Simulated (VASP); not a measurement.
Al2O3, 10 atoms in the cell. The structure is trigonal, space group R-3 (No. 148). Conventional cell: a = 4.798 Å, b = 4.798 Å, c = 13.388 Å, α = 90.00°, β = 90.00°, γ = 120.00°. Around Al (site symmetry 3) lie 6 O at 1.83 to 2.00 Å. Al (site symmetry -3) has 6 O at 1.92 Å as nearest neighbours. Al (site symmetry -3) has 6 O at 1.91 Å as nearest neighbours. Around O (site symmetry 1) lie 4 Al at 1.83 to 2.00 Å. Measurements of this composition are mostly on another form, of space group No. 167.

* Program: VASP 6.6.1
* Task: relaxation of cell and atoms
* Functional: revPBE
* Potentials or basis: VASP PAW PBE potentials, release 64 (Al, O)
* Cutoff: 600 eV
* k mesh: 7 × 7 × 7
* Occupations: fermi-dirac, width 0.05 eV
* Spin: no spin polarisation
* Further INCAR settings: ALGO = Normal; EDIFF = 1e-06; IBRION = 2; EDIFFG = -0.01; NSW = 60; ISIF = 3

Potentials or basis: VASP PAW PBE potentials, release 64 (Al, O).

Launch:

```bash
$ cat potpaw_PBE.64/Al/POTCAR potpaw_PBE.64/O/POTCAR > POTCAR
$ mpirun -np 1 vasp_std > vasp.out
```

Hardware: 1 thread of Intel(R) Xeon(R) Platinum 8175M CPU @ 2.50GHz (Skylake/Cascade Lake), with other jobs on the host.

How long does it take, and how much memory?

Wall time 27 min on 1 thread of Intel(R) Xeon(R) Platinum 8175M CPU @ 2.50GHz (Skylake/Cascade Lake), with other jobs on the host, peak memory 0.36 GiB. Counts: scf iterations 67, k points 60, ion steps 11.
